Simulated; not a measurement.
# Stability checks on a candidate for GeF4

It was relaxed at this level from a cell as deposited in COD.

These are results of an electronic-structure code, DFT PBE, scalar-relativistic, plane waves, PAW, not measurements. Settings of the last relaxation (5-atom cell): 420 eV, 6×6×6 k points, Gaussian smearing of 0.02 eV, no spin polarisation.

```yaml
crystal:
  lattice:
    - [-2.91542, 2.91542, 2.91542]
    - [2.91542, -2.91542, 2.91542]
    - [2.91542, 2.91542, -2.91542]
  atoms:
    - { symbol: Ge, position: [0.00000, 0.00000, 0.00000] }
    - { symbol: F, position: [0.33939, 0.33939, 0.33939] }
    - { symbol: F, position: [0.66061, 0.00000, 0.00000] }
    - { symbol: F, position: [0.00000, 0.00000, 0.66061] }
    - { symbol: F, position: [0.00000, 0.66061, 0.00000] }
```

The zero of energy is the elements' standard structures at the same level (F₂ as a molecule); no fitted shifts are applied.

Q: These tests were run: energy against the elements; phonons on a 2×2×2 q mesh. What do they show?

A:

| test | result |
| --- | --- |
| energy against the elements | −2.344 eV/atom |
| phonons on a 2×2×2 q mesh | no imaginary mode on the mesh, but the interpolation dips to 12i cm⁻¹ between its points |

It fails none of these tests outright. Competing phases weren't compared here. Undecided within the accuracy: phonons on a 2×2×2 q mesh.

Weakly bound directions are ill-defined at this level, which has no dispersion term. The run for the phonons used a 6×6×6 k mesh.

Wall time of the runs, where recorded: PBE single point (5 atoms), 1.4 s; PBE cell relaxation (3 runs, 5 atoms), 8 to 40 s each; PBE phonon run, 4.5 min. They ran on one thread of Arm Neoverse V2. Launch command: `dft run input.yaml --threads 1 --pin off --max-ram 2560MiB --backend cpu --events-out ev --progress --plain --runs-dir out`. The times give a sense of scale, and aren't a controlled comparison. The hosts were shared, so the times are rough. The program was a development build.
